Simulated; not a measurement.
Runs of the program on NbRu. Symmetry: P4/mmm, No. 123, tetragonal system. The conventional cell has a = 3.000 Å, b = 3.000 Å, c = 3.380 Å, α = 90.00°, β = 90.00°, γ = 90.00°. Ru (site symmetry 4/mmm) is surrounded by 8 Nb at 2.71 Å and 4 Ru at 3.00 Å. Nb (site symmetry 4/mmm) has 8 Ru at 2.71 Å and 4 Nb at 3.00 Å as nearest neighbours.

| task | level | spin | cell | k mesh | cutoff (eV) | points for each segment of the path | gap on the mesh (eV) | pressure (GPa) | relaxed volume (Å³/atom) |
| --- | --- | --- | --- | --- | --- | --- | --- | --- | --- |
| band structure | r2SCAN | SOC, no magnetisation | as given | 7 × 7 × 6 | 500 | 14 | none | 9.9 | - |
| relaxation of cell and atoms | revPBE+D4 | off | relaxed | 9 × 9 × 8 | 420 | - | none | 0.0 | 15.72 |
| relaxation of cell and atoms | BLYP+D3(BJ) | off | relaxed | 9 × 9 × 8 | 420 | - | none | 0.0 | 15.49 |
| relaxation of cell and atoms | revPBE+D3(BJ) | off | relaxed | 9 × 9 × 8 | 420 | - | none | 0.0 | (a) |

Alike in all rows: potentials or basis built-in PAW; smearing fermi-dirac 0.05 eV.

Estimate the missing entries.

(a) 15.28.

Caveats: the PAW data sets come from PBE, with cores solved anew for the run's functional, which leaves a small shift of forces and pressure; the plane-wave basis is chosen anew once the cell has moved, so the energies of steps on either side of that aren't comparable (some runs); pairwise dispersion overbinds metals, which lowers pressure and volume (some runs).

A k mesh can miss the band edges, and rows without SOC leave out spin-orbit coupling on Nb, Ru.

A gap of «none» marks a metal or a gap under the smearing width.

Runs at the PBE level aren't shown here.

Wall time of the runs with 2 atoms in the input: BLYP+D3(BJ) cell relaxation, 13 s; revPBE+D3(BJ) cell relaxation, 17 s; revPBE+D4 cell relaxation, 18 s; r2SCAN band structure with spin-orbit coupling, 55 s. They ran on 2 threads of Intel Xeon at 2.5 GHz (Skylake/Cascade Lake). Launch command: `dft run input.yaml --threads 2 --pin off --max-ram 5632MiB --backend cpu --events-out ev --progress --plain --runs-dir out`. Each time covers all that its run computed. The hosts were shared, and the program was a development build.
